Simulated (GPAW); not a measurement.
Crystal: InAs.

```xyz
2
Lattice="0.0000 2.8773 2.8773 2.8773 0.0000 2.8773 2.8773 2.8773 0.0000" Properties=species:S:1:pos:R:3 pbc="T T T"
In    2.8773    2.8773    2.8773
As    0.0000    0.0000    0.0000
```

Measurements of this composition are mostly on another form, of space group No. 216.

```yaml
Program: GPAW 26.7.0
Task: single point
Functional: PBE
Potentials_or_basis: GPAW PAW data sets (gpaw-data 1.2.1)
Cutoff: 600 eV
Basis: pw
k_mesh: 8 × 8 × 8
Occupations: fermi-dirac, width 0.05 eV
Spin: no spin polarisation
```

On this cell: pressure -0.3 GPa; largest force zero by symmetry; band gap on the k mesh none (metal or under the smearing width).

The same run follows on a disturbed copy (atoms moved at random, drawn with an rms of 0.05 Å):

```
In As
1.0
     0.00000    2.87730    2.87730
     2.87730    0.00000    2.87730
     2.87730    2.87730    0.00000
In As
1 1
Direct
  0.50926 0.50685 0.49117
  0.01443 0.00044 0.99679
```

**Question.** What does the disturbed cell give?

**Answer.** The energy (extrapolated to zero smearing) moves by +0.5 meV/atom; pressure -0.3 GPa; largest force 0.066 eV/Å; band gap on the k mesh none (metal or under the smearing width).

Forces on the atoms (eV/Å):
```
In  -0.005  0.065 -0.007
As   0.005 -0.065  0.007
```

Stress tensor (GPa, compression positive):
```
-0.32  0.00  0.00
 0.00 -0.23  0.00
 0.00  0.00 -0.32
```

Timing: of two timed runs behind this (PBE single point; inputs of 2 atoms), the shorter took 17 s of wall time and the longer 2.2 min, on one thread of Arm Neoverse V1. The hosts were shared with other jobs.
